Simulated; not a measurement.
**Cu$_{3}$Pt: how the free axis answers a strain**

Cu$_{3}$Pt, Pm-3m, a = 3.666 Å. The structure is a COD entry; whether it is the stable form wasn't checked. The program: PBEsol, PAW, 420 eV, Γ-centred 14×14×14 mesh on 4 atoms, Gaussian smearing 0.10 eV; no spin polarisation. Series: uniaxial strain along c, with a, b and atoms relaxed; x is the strain in per cent. y is the change of a in per cent of 3.667 Å.

| x (%) | y (%) |
| --- | --- |
| -6.0 | ? |
| -4.0 | 1.83 |
| -2.0 | 0.89 |
| 0.0 | 0.00 |
| 2.0 | -0.79 |
| 4.0 | -1.52 |
| 6.0 | -2.17 |

Fit y = c1 x + c2 x² to the other rows, say what c1 measures, and predict the missing y.

Least squares on the rows shown. y = −0.4194 x + 0.009687 x². So −c1 = 0.419 is Poisson's ratio for this pair of axes. At x = -6.0 the fit asked for gives 2.87 %. The run gave 2.85 %, so the fit is 0.02 % too high, a small miss on the scale of the series.

Spin–orbit coupling is left out, which can shift energies with elements as heavy as these.

Timing: 7 of the runs behind this (inputs of 4 atoms) took 16 s to 3.5 min of wall time each (median 2.4 min), on one thread of Arm Neoverse V1 or Arm Neoverse V2. The hosts were shared, and the program was a development build.
